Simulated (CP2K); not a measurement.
VO2 in CP2K: the effect of Hubbard term

Crystal: VO2.

```
V O
1.0
     2.94320    0.00000    0.00000
     1.34500    2.61790    0.00000
    -1.32543   -0.80916    4.80323
V O
1 2
Direct
  0.00000 0.00000 0.00000
  0.26167 0.26167 0.79892
  0.73833 0.73833 0.20108
```

The cell comes from a database or a generator and needn't be the stable form of this composition.

Alike in all runs:

```yaml
Program: CP2K 2026.2
Task: single point
Functional: PBE
Potentials_or_basis: GTH_POTENTIALS V GTH-PBE-q13, O GTH-PBE-q6; DZVP-MOLOPT-SR-GTH basis
Density_cutoff: 8163 eV
k_mesh: 8 × 8 × 4
Occupations: fermi-dirac, width 0.05 eV
Spin: collinear spin, ferromagnetic start
Starting_moments: "[2.0, 0.0, 0.0] μB"
SCF_solver: diagonalisation with k points
Quickstep_method: GPW
EPS_DEFAULT: 1.0E-10
EPS_SCF: 1.0E-6
MAX_SCF: 150
SCF_GUESS: ATOMIC
k_points_reduced_by_the_point_group: yes
```

```csv
Hubbard term,largest force (eV/Å)
V d U = 2.0 eV,0.85
V d U = 4.0 eV,?
V d U = 6.0 eV,1.76
```

Problem. What does the run with Hubbard term V d U = 4.0 eV give?

Solution. Largest force 1.22 eV/Å.

Caveats: this program's U acts on Mulliken populations of all basis functions of the shell, so it isn't the U of plane-wave codes; energies scatter by some meV and the pressure isn't listed; forces of over 1 eV/Å show positions far from the minimum, so gaps and moduli don't describe the material at rest (some runs).

Cost: 3 timed runs behind this (PBE+U single point; inputs of 3 atoms) needed 2.8 to 5.5 min of wall time each, on one thread of Arm Neoverse V2. Launch command: `OMP_NUM_THREADS=1 cp2k.psmp -i vo2_scf.inp -o vo2_scf.out`. The hosts were shared, so the times are rough.
